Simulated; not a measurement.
# K₂BaCuN₆O₁₂: which input changes reach the field gradients?

Cell: an entry of the Crystallography Open Database (COD), taken as it stands.

Space group Fmmm (No. 69); a = 10.6850, b = 10.7280, c = 11.2190 Å.

```
site  Wyckoff  site symmetry       x       y       z
   K       8f            222  0.7500  0.7500  0.7500
  Ba       4b            mmm  0.5000  0.5000  0.5000
  Cu       4a            mmm  0.0000  0.0000  0.0000
  N5       8g            2mm  0.8092  0.5000  0.5000
  N7       8i            mm2  0.5000  0.5000  0.2060
  N9       8h            m2m  0.5000  0.1909  0.5000
 O11      16n            .m.  0.7495  0.5000  0.5940
 O15      16m            m..  0.5000  0.5977  0.2643
 O19      16o            ..m  0.4018  0.2505  0.5000
```

One atom of each set is listed; the run and its k-mesh use a cell of 22 atoms with edges of 7.76, 7.75, 7.57 Å.

Reference run. All values are calculated (DFT, PBE, plane waves and PAW, scalar-relativistic, collinear spin, 420 eV cutoff, Γ-centred 4×4×4 k-points, Fermi–Dirac smearing 0.02 eV), not measured. Start moments as typed (μB): 1 on each Cu, none on the rest.

It gives V_zz (10²¹ V/m²) O19 -19.14 (η 0.57), Cu -13.62 (η 0.00), N7 -10.87 (η 0.29), among others. Each of these runs changes the input as listed (caps on SCF iterations aside):

A. hamiltonian.pseudopotentials: {kind: paw} → {kind: nc, accuracy: standard}
B. total_charge: not typed → 1

Q: How does each run end, and how far do the gradients move?

A: 

```tsv
run	O19 V_zz (η)	Cu V_zz (η)	N7 V_zz (η)	largest change of a gradient tensor, all atoms	note
A	–	–	–	–	refused: output.efg without hamiltonian.pseudopotentials.kind: paw|paw_fr|all_electron or hamiltonian.pseudopotentials.kind: all_electron — the all-electron EFG reconstruction …
B	-18.96 (0.60)	-1.69 (0.25)	-8.78 (0.28)	11.93	converged; cell charge +1 on a uniform background; no gap left; absolute moment 1.1 → 1.7 μB
```

Run B moves a gradient tensor by up to 11.93, on Cu (V_zz from -13.62 to -1.69).

On the reference run: The calculated pressure of 6 GPa (PBE) comes largely from the unrelaxed atoms: it is 1.5 GPa once they are relaxed in the same cell. The largest force is 1.9 eV/Å, so the atoms aren't at the calculated equilibrium and relaxing them would move these values. Without spin–orbit coupling (the program notes it for Ba) the gradients can shift by some per cent, and by up to a factor of two, as the program warns. With a gap of 0.2 eV on this mesh, small gradients can still move by 0.1 × 10²¹ V/m² or more as the k-mesh gets denser. All moments are parallel here, as the start or the cell imposes; many such compounds order antiparallel, where fields and spin densities carried over to other atoms largely cancel. The magnetic order is the one that the run reached from its start moments, not necessarily the measured one.
